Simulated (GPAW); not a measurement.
# BAs (F-43m) in GPAW: a series of runs

One crystal, BAs, is run at these levels: LDA, PBEsol+D4, PBEint, SCAN; tasks: band structure, equation of state.

Program: GPAW 26.7.0. These are calculated values, not measurements. Logs are shortened: lines on timing, memory, paths and dates and some standing lists are left out, and cuts for length are marked. The log counts tension as positive stress, the text compression.

**What was measured.**

“Basic Physical Properties of Cubic Boron Arsenide”, 2019, arxiv:1911.11281 quotes, for a bulk crystal of BAs: bulk modulus 148 GPa.

How close the calculation comes is told below.

## (1) The crystal as given

It takes space group F-43m (No. 216, cubic). The conventional cell has a = 4.777 Å, b = 4.777 Å, c = 4.777 Å, α = 90.00°, β = 90.00°, γ = 90.00°. Around As (site symmetry -43m) lie 4 B at 2.07 Å. B (site symmetry -43m) has 4 As at 2.07 Å as nearest neighbours.

## (2) Band structure, LDA, spin-orbit coupling, no magnetisation

The input, run.py:

```python
import numpy as np
from ase.dft.bandgap import bandgap
from ase.io import read, write
from ase.units import GPa
from gpaw import GPAW, PW
from gpaw.spinorbit import soc_eigenstates

atoms = read('BAs.xyz')

calc = GPAW(mode=PW(800),
            xc='LDA',
            kpts={'size': (8, 8, 8), 'gamma': True},
            occupations={'name': 'fermi-dirac', 'width': 0.05},
            nbands=11,
            convergence={'density': 1e-05, 'energy': 1e-05},
            maxiter=150,
            txt='gpaw.txt')
atoms.calc = calc
energy = atoms.get_potential_energy()
forces = atoms.get_forces()
stress = atoms.get_stress()
calc.write('gs.gpw')
write('result.traj', atoms)
print(f'Energy: {energy:.6f} eV')
print('Forces (eV/A):')
print(forces.round(4))
print('Stress (GPa):', (stress / GPa).round(3))
print('Fermi level:', round(calc.get_fermi_level(), 4), 'eV')
print(f'Gap: {bandgap(calc)[0]:.4f} eV, direct: {bandgap(calc, direct=True)[0]:.4f} eV')

path = atoms.cell.bandpath('GXWKGLUWLK,UX', npoints=60, eps=1e-4)
bs_calc = calc.fixed_density(kpts=path, symmetry='off', nbands=19,
                             convergence={'bands': 'CBM+6.0', 'eigenstates': 1e-6}, txt='bands.txt')
bs = bs_calc.band_structure()
bs.write('bs.json')
print(f'Gap on the path: {bandgap(bs_calc)[0]:.4f} eV')

soc = soc_eigenstates(bs_calc, theta=0, phi=0)
np.savetxt('soc_bands.dat', soc.eigenvalues(), fmt='%.4f')
mesh = soc_eigenstates('gs.gpw', theta=0, phi=0)
np.savetxt('soc_mesh.dat', mesh.eigenvalues(), fmt='%.4f')
print('Fermi level with spin-orbit coupling:', round(mesh.fermi_level, 4), 'eV')
```

The input, BAs.xyz:

```xyz
2
Lattice="0.0000000000 2.3885000000 2.3885000000 2.3885000000 0.0000000000 2.3885000000 2.3885000000 2.3885000000 0.0000000000" Properties=species:S:1:pos:R:3 pbc="T T T"
As     3.5827500000      3.5827500000      3.5827500000
B      0.0000000000      0.0000000000      0.0000000000
```

Potentials or basis: the program's PAW data sets (release 1.2.1) made for this functional, pw.

Launch:

```console
OMP_NUM_THREADS=1 python run.py
```

gpaw.txt:

```text
__  _  _
 | _ |_)|_||  |
 |__||  | ||/\| - 26.7.0

Input parameters:
  mode=PW(ecut=800.0),
  convergence={'density': 1e-05, 'energy': 1e-05},
  kpts=MonkhorstPack(size=(8, 8, 8), gamma=True),
  maxiter=150,
  nbands=11,
  occupations=Occupations(name='fermi-dirac', width=0.05),
  xc=XC(name='LDA')

Diagonalizing LCAO Hamiltonian
Converting LCAO to pw mode

                   As

       B

Atoms  # Å, Bohr magnetons
|   | symbol |        x |        y |        z |    initial magnetic moments |
|---|--------|----------|----------|----------|-----------------------------|
| 0 |     As | 3.582750 | 3.582750 | 3.582750 | ( 0.0000,  0.0000,  0.0000) |
| 1 |      B | 0.000000 | 0.000000 | 0.000000 | ( 0.0000,  0.0000,  0.0000) |

Unit cell  # Å
| periodic |        x |        y |        z |  lengths |    angles |
|----------|----------|----------|----------|----------|-----------|
|      yes | 0.000000 | 2.388500 | 2.388500 | 3.377849 | 60.000000 |
|      yes | 2.388500 | 0.000000 | 2.388500 | 3.377849 | 60.000000 |
|      yes | 2.388500 | 2.388500 | 0.000000 | 3.377849 | 60.000000 |

Number of symmetries: 24
Symmetry operations  # r_c * U_cc + t_c -> r_c
|    | kind |            matrix            |
|----|------|------------------------------|
|  0 |  E   |  1, 0, 0,  0, 1, 0,  0, 0, 1 |
|  1 |  σ   |  1, 0, 0,  0, 0, 1,  0, 1, 0 |
|  2 |  σ   |  1, 0,-1,  0, 1,-1,  0, 0,-1 |
|  3 |  C3  |  1, 0,-1,  0, 0,-1,  0, 1,-1 |
|  4 |  C3  |  1,-1, 0,  0,-1, 1,  0,-1, 0 |
|  5 |  σ   |  1,-1, 0,  0,-1, 0,  0,-1, 1 |
|  6 |  σ   |  0, 1, 0,  1, 0, 0,  0, 0, 1 |
|  7 |  C3  |  0, 1, 0,  0, 0, 1,  1, 0, 0 |
|  8 |  C2  |  0, 1,-1,  1, 0,-1,  0, 0,-1 |
|  9 |  S4  |  0, 1,-1,  0, 0,-1,  1, 0,-1 |
| 10 |  C3  |  0, 0, 1,  1, 0, 0,  0, 1, 0 |
| 11 |  σ   |  0, 0, 1,  0, 1, 0,  1, 0, 0 |
| 12 |  S4  |  0, 0,-1,  1, 0,-1,  0, 1,-1 |
| 13 |  C3  |  0, 0,-1,  0, 1,-1,  1, 0,-1 |
| 14 |  S4  |  0,-1, 1,  1,-1, 0,  0,-1, 0 |
| 15 |  C2  |  0,-1, 1,  0,-1, 0,  1,-1, 0 |
| 16 |  C3  |  0,-1, 0,  1,-1, 0,  0,-1, 1 |
| 17 |  S4  |  0,-1, 0,  0,-1, 1,  1,-1, 0 |
| 18 |  S4  | -1, 1, 0, -1, 0, 1, -1, 0, 0 |
| 19 |  C3  | -1, 1, 0, -1, 0, 0, -1, 0, 1 |
| 20 |  C3  | -1, 0, 1, -1, 1, 0, -1, 0, 0 |
| 21 |  S4  | -1, 0, 1, -1, 0, 0, -1, 1, 0 |
| 22 |  σ   | -1, 0, 0, -1, 1, 0, -1, 0, 1 |
| 23 |  C2  | -1, 0, 0, -1, 0, 1, -1, 1, 0 |

BZ-sampling:
  Number of BZ points: 512
  Number of IBZ points: 29

  Monkhorst-Pack size: [8, 8, 8]
  Monkhorst-Pack shift: [0.0625, 0.0625, 0.0625]

K-points  # in reciprocal-cell coordinates
|     |                                coordinates |     weight |
|-----|--------------------------------------------|------------|
|   0 | (  0.00000000,   0.00000000,   0.00000000) | 0.00195312 |
|   1 | (  0.12500000,   0.12500000,   0.00000000) | 0.01171875 |
|   2 | (  0.12500000,   0.12500000,   0.12500000) | 0.01562500 |
|   3 | (  0.25000000,   0.12500000,   0.12500000) | 0.02343750 |
|   4 | (  0.25000000,   0.25000000,   0.00000000) | 0.01171875 |
|   5 | (  0.25000000,   0.25000000,   0.12500000) | 0.04687500 |
|   6 | (  0.25000000,   0.25000000,   0.25000000) | 0.01562500 |
|   7 | (  0.37500000,   0.25000000,  -0.37500000) | 0.04687500 |
|   8 | (  0.37500000,   0.25000000,   0.12500000) | 0.04687500 |
|   9 | (  0.37500000,   0.25000000,   0.25000000) | 0.04687500 |
| ... |                                            |            |
|  28 | (  0.50000000,   0.50000000,   0.50000000) | 0.00781250 |

Plane wave coefficients: 1424
Cutoff: 800.0 eV

Spin-components: 1 (collinear spins)
Bands:           11
Projectors:      10
Spin-degeneracy: 2
Datatype:        complex128

Parallelization:
  kpt:    1
  domain: 1
  band:   1

Density:
  Valence electrons: 8.0
  Components: 1
  Grid points: [24 24 24]
  Charge: 0.0  # |e|

Potential:
  Grid points: [24 24 24]

species:
  As:
    name:    Arsenic
    Z:       33.0
    valence: 5
    core:    28
    charge:  0.0  # [|e|]
    compensation charges:
      type: gauss
      rc: 0.33  # [Å]
      lmax: 2
    cutoffs:
      filter: 1.87  # [Å]
      core: 2.96  # [Å]
    projectors
    | kind |    occ | energy [eV] | rcut [Å] |
    |------|--------|-------------|----------|
    |   4s |  2.000 |     -14.691 |    1.058 |
    |   4p |  3.000 |      -5.342 |    1.058 |
    |    s |        |      12.520 |    1.058 |
    |    p |        |      21.869 |    1.058 |
    |    d |        |       0.000 |    1.058 |

    Using partial waves for As as LCAO basis

  B:
    name:    Boron
    Z:       5.0
    valence: 3
    core:    2
    charge:  0.0  # [|e|]
    compensation charges:
      type: gauss
      rc: 0.20  # [Å]
      lmax: 2
    cutoffs:
      filter: 1.14  # [Å]
      core: 1.42  # [Å]
    projectors
    | kind |    occ | energy [eV] | rcut [Å] |
    |------|--------|-------------|----------|
    |   2s |  2.000 |      -9.383 |    0.635 |
    |   2p |  1.000 |      -3.714 |    0.635 |
    |    s |        |      17.828 |    0.635 |
    |    p |        |      23.498 |    0.635 |
    |    d |        |       0.000 |    0.635 |

    Using partial waves for B as LCAO basis

Reference energy: -62082.522108  # eV

eigensolver:
  PPCG
  Converge bands: occupied
  niter=2

density mixing:
  MSR1-Mixer
  Pratt-step length: 0.05
  Maximum mixing coefficient: 0.75
  Old densities: 10
  SVD Regularization: 0.005
  Good broyden scale: 1.0
  Trust region scale: 1.0
  Backstep threshold: 4.0
  History deletion threshold: 6.0
  Fourier metric: weight=20.0, sigma=0.015

occupation numbers:
  Fermi-Dirac:
    width: 0.0500  # eV

poisson solver:
  ecut: 6400.0  # eV

xc functional:
  name: None

convergence criteria:
- Maximum integral of absolute [dens]ity change: 1e-05 electrons / valence electron
- Maximum [total energy] change in last 3 cyles: 1e-05 eV / valence electron
- Maximum integral of absolute [eigenst]ate change: 4e-08 eV^2 / valence electron
maximum number of iterations: 150

SCF iterations
|iter     | |      energy | eigst |  dens |
|---------|-|-------------|-------|-------|
|iter:   1| |  -13.576730 | -0.24 |       |
|iter:   2| |  -13.450517 | -2.27 | -0.71 |
|iter:   3| |  -12.935055 | -1.74 | -0.76 |
|iter:   4| |  -12.926888 | -3.24 | -1.46 |
|iter:   5| |  -12.926455 | -4.20 | -1.93 |
|iter:   6| |  -12.926446 | -5.43 | -2.64 |
|iter:   7| |  -12.926446c| -7.16 | -3.80 |
|iter:   8| |  -12.926446c| -7.81c| -4.31 |
|iter:   9| |  -12.926446c| -8.81c| -5.49c|

Converged in 9 steps
Energy contributions relative to reference atoms: (reference = -62082.522108)

Energy contributions:
  Kinetic:          20.519159
  Coulomb:         -18.252224
  Zero:              0.002700
  External:          0.000000
  Xc:              -15.196082
  Entropy:          -0.000000
  Spinorbit:         0.000000
  ----------------------------
  Free energy:     -12.926446
  Extrapolated:    -12.926446

dipole moment: (-3.259908, -3.259908, -3.259908)  # |e|*Ang

Fermi level: 8.249
Eigenvalues  # (at kpt = [0.000, 0.000, 0.000])
| band index |      eig [eV] | occ [0-2] |
|------------|---------------|-----------|
|          0 |        -7.688 |     2.000 |
|          1 |         7.693 |     2.000 |
|          2 |         7.693 |     2.000 |
|          3 |         7.693 |     2.000 |
|          4 |        10.964 |     0.000 |
|          5 |        10.964 |     0.000 |
|          6 |        10.964 |     0.000 |
|          7 |        12.398 |     0.000 |
|          8 |        17.119 |     0.000 |
|          9 |        20.872 |     0.000 |
|         10 |        20.879 |     0.000 |

Gap: 1.146 eV
Transition (v -> c):
  (s=0, k=0, n=3, [0.00, 0.00, 0.00]) -> (s=0, k=12, n=4, [0.38, 0.38, 0.00])
Direct/indirect transitions are different
Direct gap: 3.270 eV
Transition at: (s=0, k=0, n=3, [0.00, 0.00, 0.00])

Forces  # eV/Ang
|       x |        y |       z |
|---------|----------|---------|
| 0.00000 |  0.00000 | 0.00000 |  # As   0
| 0.00000 | -0.00000 | 0.00000 |  # B    1

Stress tensor  # eV/Ang^3
|         x |         y |         z |
|-----------|-----------|-----------|
|  0.021534 | -0.000000 | -0.000000 |
| -0.000000 |  0.021534 |  0.000000 |
| -0.000000 |  0.000000 |  0.021534 |

# Writing to gs.gpw (mode='')
```

Run time: 25 s. Hardware: 1 thread of Arm Neoverse V1, shared host; peak memory 0.23 GiB.

What came out:

* Free energy: -12.9264 eV
* Pressure: -3.5 GPa
* Band gap on the k mesh: 1.07 eV, indirect (least direct gap 3.05 eV)
* Band gap along the path: 1.07 eV, indirect (least direct gap 3.05 eV)

Levels at the corners of the path, in eV from the valence-band top:
```
point  band 6  band 7  band 8  band 9  band 10  band 11
    Γ    0.00    0.00    0.00    3.05     3.05     3.28
    X   -4.21   -4.07   -4.07    1.27     1.27     1.35
    W   -5.50   -5.28   -5.26    5.14     5.15     5.83
    K   -5.99   -3.55   -3.54    1.92     1.93     5.41
    Γ    0.00    0.00    0.00    3.05     3.05     3.28
    L   -1.96   -1.80   -1.80    2.62     2.62     4.65
    U   -5.99   -3.55   -3.54    1.92     1.93     5.41
    W   -5.50   -5.28   -5.26    5.14     5.15     5.83
    L   -1.96   -1.80   -1.80    2.62     2.62     4.65
    K   -5.99   -3.55   -3.54    1.92     1.93     5.41
    U   -5.99   -3.55   -3.54    1.92     1.93     5.41
    X   -4.21   -4.07   -4.07    1.27     1.27     1.35
```

Caveat: spin-orbit coupling was added after a scalar SCF, so levels and gaps hold it while energy, forces, pressure and moments don't; this program's spin-orbit splittings come out too wide for heavy elements.

## (3) Equation of state, PBEsol+D4

The input, run.py:

```python
from ase import Atoms
from ase.calculators.mixing import SumCalculator
from ase.eos import EquationOfState
from ase.io import Trajectory
from ase.units import GPa
from dftd4.ase import DFTD4
from gpaw import GPAW, PW, setup_paths

setup_paths.insert(0, '.')

atoms = Atoms(['As', 'B'],
              cell=[[0.0, 2.3885, 2.3885],
                    [2.3885, 0.0, 2.3885],
                    [2.3885, 2.3885, 0.0]],
              scaled_positions=[[0.75, 0.75, 0.75],
                                [0.0, 0.0, 0.0]],
              pbc=True)

traj = Trajectory('eos.traj', 'w')
volumes, energies = [], []
for x in [0.94, 0.96, 0.98, 1.0, 1.02, 1.04, 1.06]:
    a = atoms.copy()
    a.set_cell(atoms.cell * x**(1 / 3), scale_atoms=True)
    calc = GPAW(mode=PW(800),
                xc='PBEsol',
                kpts={'size': (8, 8, 8), 'gamma': True},
                occupations={'name': 'fermi-dirac', 'width': 0.05},
                nbands=11,
                convergence={'density': 1e-05, 'energy': 1e-05},
                maxiter=150,
                txt=f'eos-{x:.2f}.txt')
    a.calc = SumCalculator([calc, DFTD4(method='pbesol')])
    energies.append(a.get_potential_energy())
    volumes.append(a.get_volume())
    p = -a.get_stress()[:3].mean() / GPa
    calc.write(f'eos-{x:.2f}.gpw')
    traj.write(a)
    print(f'{x:.2f} {volumes[-1]:10.4f} A^3 {energies[-1]:14.6f} eV {p:9.3f} GPa', flush=True)

v0, e0, B = EquationOfState(volumes, energies, eos='birchmurnaghan').fit()
print(f'V0 = {v0:.4f} A^3, E0 = {e0:.6f} eV, B0 = {B / GPa:.2f} GPa')
```

Potentials or basis: PAW data sets generated in the run's folder for this functional, pw.

Launch:

```console
gpaw-setup -f PBEsol As B
OMP_NUM_THREADS=1 python run.py
```

Run time: 79 s. Hardware: 1 thread of Arm Neoverse V1, shared host; peak memory 0.22 GiB.

Results (log left out):

- Equilibrium volume: 13.37 Å³/atom
- Bulk modulus: 146 GPa
- Pressure derivative of the bulk modulus: 4.2

Energy against volume, from the lowest point:
```csv
volume (Å³/atom),energy (meV/atom)
12.809,11.61
13.081,2.97
13.354,0.00
13.626,2.14
13.899,8.88
14.171,19.76
14.444,34.35
```

## (4) Equation of state, PBEint

The input, run.py:

```python
from ase.eos import EquationOfState
from ase.io import Trajectory, read
from ase.units import GPa
from gpaw import GPAW, PW, setup_paths

setup_paths.insert(0, '.')

atoms = read('BAs.cif')

traj = Trajectory('eos.traj', 'w')
volumes, energies = [], []
for x in [0.94, 0.96, 0.98, 1.0, 1.02, 1.04, 1.06]:
    a = atoms.copy()
    a.set_cell(atoms.cell * x**(1 / 3), scale_atoms=True)
    calc = GPAW(mode=PW(800),
                xc='GGA_X_PBEINT+GGA_C_PBEINT',
                kpts={'size': (8, 8, 8), 'gamma': True},
                occupations={'name': 'fermi-dirac', 'width': 0.05},
                nbands=11,
                convergence={'density': 1e-05, 'energy': 1e-05},
                maxiter=150,
                txt=f'eos-{x:.2f}.txt')
    a.calc = calc
    energies.append(a.get_potential_energy(force_consistent=True))
    volumes.append(a.get_volume())
    p = -a.get_stress()[:3].mean() / GPa
    calc.write(f'eos-{x:.2f}.gpw')
    traj.write(a)
    print(f'{x:.2f} {volumes[-1]:10.4f} A^3 {energies[-1]:14.6f} eV {p:9.3f} GPa', flush=True)

v0, e0, B = EquationOfState(volumes, energies, eos='birchmurnaghan').fit()
print(f'V0 = {v0:.4f} A^3, E0 = {e0:.6f} eV, B0 = {B / GPa:.2f} GPa')
```

The input, BAs.cif:

```cif
data_BAs
_cell_length_a 3.37784909
_cell_length_b 3.37784909
_cell_length_c 3.37784909
_cell_angle_alpha 60.00000000
_cell_angle_beta 60.00000000
_cell_angle_gamma 60.00000000
_space_group_name_H-M_alt 'P1'
_space_group_name_Hall 'P 1'
_space_group_IT_number 1
loop_
_space_group_symop_operation_xyz
'x,y,z'
loop_
_atom_site_label
_atom_site_type_symbol
_atom_site_symmetry_multiplicity
_atom_site_Wyckoff_symbol
_atom_site_fract_x
_atom_site_fract_y
_atom_site_fract_z
_atom_site_occupancy
As1 As 1 a 0.7500000000 0.7500000000 0.7500000000 1
B1 B 1 a 0.0000000000 0.0000000000 0.0000000000 1
```

Launch:

```console
gpaw-setup -f GGA_X_PBEINT+GGA_C_PBEINT As B
OMP_NUM_THREADS=1 python run.py
```

Wall time 74 s (1 thread of Arm Neoverse V1, shared host); peak memory 0.22 GiB.

The run converged. Its results:

```yaml
Equilibrium_volume: 13.72 Å³/atom
Bulk_modulus: 139 GPa
Pressure_derivative_of_the_bulk_modulus: 4.1
```

Energy against volume, from the lowest point:
```tsv
volume (Å³/atom)	energy (meV/atom)
12.809	29.34
13.081	13.79
13.354	4.20
13.626	0.00
13.899	0.65
14.171	5.69
14.444	14.70
```

## (5) Equation of state, SCAN

Changes to run.py since step 4:

```diff
@@ -1,9 +1,14 @@
+from ase import Atoms
 from ase.eos import EquationOfState
-from ase.io import Trajectory, read
+from ase.io import Trajectory
 from ase.units import GPa
-from gpaw import GPAW, PW, setup_paths
+from gpaw import GPAW, PW
 
-setup_paths.insert(0, '.')
-
-atoms = read('BAs.cif')
+atoms = Atoms(['As', 'B'],
+              cell=[[0.0, 2.3885, 2.3885],
+                    [2.3885, 0.0, 2.3885],
+                    [2.3885, 2.3885, 0.0]],
+              scaled_positions=[[0.75, 0.75, 0.75],
+                                [0.0, 0.0, 0.0]],
+              pbc=True)
 
@@ -15,3 +20,3 @@
     calc = GPAW(mode=PW(800),
-                xc='GGA_X_PBEINT+GGA_C_PBEINT',
+                xc='MGGA_X_SCAN+MGGA_C_SCAN',
                 kpts={'size': (8, 8, 8), 'gamma': True},
```

Potentials or basis: GPAW PAW data sets (gpaw-data 1.2.1), pw.

Launch:

```console
OMP_NUM_THREADS=1 python run.py
```

Wall time 4.6 min (1 thread of Arm Neoverse V1, shared host); peak memory 0.52 GiB.

The run converged. Its results:

```yaml
Equilibrium_volume: "13.64 Å³/atom (rough: see the caveat)"
Bulk_modulus: 146 GPa (rough)
```

Energy against volume, from the lowest point:
| volume (Å³/atom) | energy (meV/atom) |
| --- | --- |
| 12.809 | 25.94 |
| 13.081 | 11.37 |
| 13.354 | 2.93 |
| 13.626 | 0.00 |
| 13.899 | 2.20 |
| 14.171 | 8.71 |
| 14.444 | 19.35 |

Caveat: the PAW data sets were made with another functional, which shifts forces and pressure a little.

## (6) Overview

| task | level | potentials or basis | spin | band path | band points | spin axis theta (degrees) | spin axis phi (degrees) | soc after scf | V0 of scaled cells (Å³/atom) | B0 (GPa) |
| --- | --- | --- | --- | --- | --- | --- | --- | --- | --- | --- |
| band structure | LDA | the program's PAW data sets (release 1.2.1) made for this functional, pw | SOC, no magnetisation | GXWKGLUWLK,UX | 60 | 0 | 0 | second variation | - | - |
| equation of state | PBEsol+D4 | PAW data sets generated in the run's folder for this functional, pw | off | - | - | - | - | - | 13.37 | 146 |
| equation of state | PBEint | PAW data sets generated in the run's folder for this functional, pw | off | - | - | - | - | - | 13.72 | 139 |
| equation of state | SCAN | GPAW PAW data sets (gpaw-data 1.2.1), pw | off | - | - | - | - | - | - | - |

Alike in all rows: cell as given; k mesh 8 × 8 × 8; cutoff (eV) 800; smearing fermi-dirac 0.05 eV.

Caveats: spin-orbit coupling was added after a scalar SCF, so levels and gaps hold it while energy, forces, pressure and moments don't (some runs); this program's spin-orbit splittings come out too wide for heavy elements (some runs); the PAW data sets were made with another functional, which shifts forces and pressure a little (some runs).

Absolute energies hang on the potentials; compare differences alone.

## (7) Against experiment

Step 3. A measured bulk modulus of BAs is 148 GPa (quoted in “Basic Physical Properties of Cubic Boron Arsenide”, 2019, arxiv:1911.11281); the calculated 146 GPa misses it by -1.2 %. The fit is for a static lattice scaled at fixed shape and fixed fractional positions.

Step 4. A measured bulk modulus of BAs is 148 GPa (quoted in “Basic Physical Properties of Cubic Boron Arsenide”, 2019, arxiv:1911.11281); the calculated 139 GPa misses it by -6.4 %. The fit is for a static lattice scaled at fixed shape and fixed fractional positions.
